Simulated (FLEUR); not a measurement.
Ti3Si: equation of state with LDA

Ti3Si:

```
CELL_PARAMETERS angstrom
0.00000 3.14436 3.14436
3.14436 0.00000 3.14436
3.14436 3.14436 0.00000
ATOMIC_POSITIONS crystal
Ti 0.00000 0.00000 0.00000
Ti 0.25000 0.25000 0.25000
Ti 0.75000 0.75000 0.75000
Si 0.50000 0.50000 0.50000
```

The cell comes from a database or a generator and needn't be the stable form of this composition.

- Program: FLEUR MaX-R8.1 (later development tree)
- Task: equation of state
- Functional: LDA
- Potentials or basis: all-electron
- Basis: FLAPW
- Kmax: 4.24 1/bohr
- k mesh: 7 × 7 × 7
- Occupations: fermi-dirac, width 0.05 eV
- Spin: no spin polarisation

```yaml
Equilibrium_volume: "14.50 Å³/atom (rough: see the caveat)"
Bulk_modulus: 152 GPa (rough)
```

Energy against volume, from the lowest point:
| volume (Å³/atom) | energy (meV/atom) |
| --- | --- |
| 14.611 | 0.00 |
| 14.922 | 5.09 |
| 15.544 | 31.11 |
| 16.166 | 74.88 |
| 16.477 | 102.30 |

Caveat: the minimum lies near or beyond the end of the volumes run.
